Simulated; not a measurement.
Band structure of Cu$_{3}$Pd

```yaml
crystal:
  lattice:
    - [3.69700, 0.00000, 0.00000]
    - [0.00000, 3.69700, 0.00000]
    - [0.00000, 0.00000, 3.65900]
  atoms:
    - { symbol: Cu, position: [0.00000, 0.50000, 0.50000] }
    - { symbol: Cu, position: [0.50000, 0.00000, 0.50000] }
    - { symbol: Cu, position: [0.50000, 0.50000, 0.00000] }
    - { symbol: Pd, position: [0.00000, 0.00000, 0.00000] }
```

Atoms are numbered in the order listed.

The cell is COD entry 1525112, as deposited and not checked against the literature; nothing was relaxed.

Spin polarisation is left out, and whether a magnetic state lies lower isn't shown here.

The calculation used DFT, PBE, all-electron LAPW, scalar-relativistic.

Numerical set-up: a Γ-centred 9×9×9 k mesh, Fermi–Dirac smearing of 0.08 eV, basis error target 0.5 meV/atom, no spin polarisation.

Points in fractions of the reciprocal vectors of this cell: Γ (0, 0, 0), X (0, 0.5, 0), M (0.5, 0.5, 0), Z (0, 0, 0.5), R (0, 0.5, 0.5), A (0.5, 0.5, 0.5). The path joins them by straight lines in the order Γ–X–M–Γ–Z–R–A–Z–X; legs that retrace an earlier one aren't tabulated. Energies are in eV from the Fermi level.

Is there a gap?

none: with an odd electron count and no spin polarisation the bands can't all be full, a metal in this set-up (spin order or a larger cell could open a gap).

List the levels between -5 and 5 eV at the symmetry points.


Γ: -4.43, -4.42 (×2), -4.30, -2.70 (×2), -2.65, -1.81, -1.77, -1.31, -1.19, -1.17 (×2), -0.85, -0.84, -0.45, -0.40 (×2), 1.99 (×2), 2.20
X: -4.43, -3.87, -3.64, -3.60, -3.56, -3.32, -3.04, -3.02, -2.28, -2.27, -2.00, -1.99, -1.91, -1.85, -1.83, -1.60, -1.53, -1.19, -1.17, -0.42
M: -4.12 (×2), -4.08, -3.55 (×2), -3.34, -3.10, -3.02, -2.95, -2.87 (×2), -2.17 (×2), -2.15, -1.98, -1.88, -1.85, -1.62 (×2), 0.00 (×2), 1.06, 1.18
Z: -4.40, -3.84, -3.61, -3.60 (×2), -3.29, -3.03 (×2), -2.24, -2.22, -2.01 (×2), -1.89, -1.88 (×2), -1.61, -1.51, -1.23, -1.19, -0.47
R: -4.10 (×2), -4.05, -3.59, -3.58, -3.35, -3.13, -3.01, -2.98, -2.88, -2.88, -2.17, -2.16, -2.13, -1.95, -1.87, -1.84, -1.59, -1.59, 0.05 (×2), 1.13, 1.23
A: -4.28, -2.95, -2.87, -2.75 (×2), -2.71, -2.67, -2.63 (×2), -1.31 (×2), -1.30, -0.90, -0.89 (×2), -0.85, -0.78, -0.74, -0.18 (×2), -0.16, 4.86, 4.91 (×2)

Cost: the run behind this (4 atoms in its input) took 2.1 min of wall time on one thread (processor not recorded). The program was a development build.
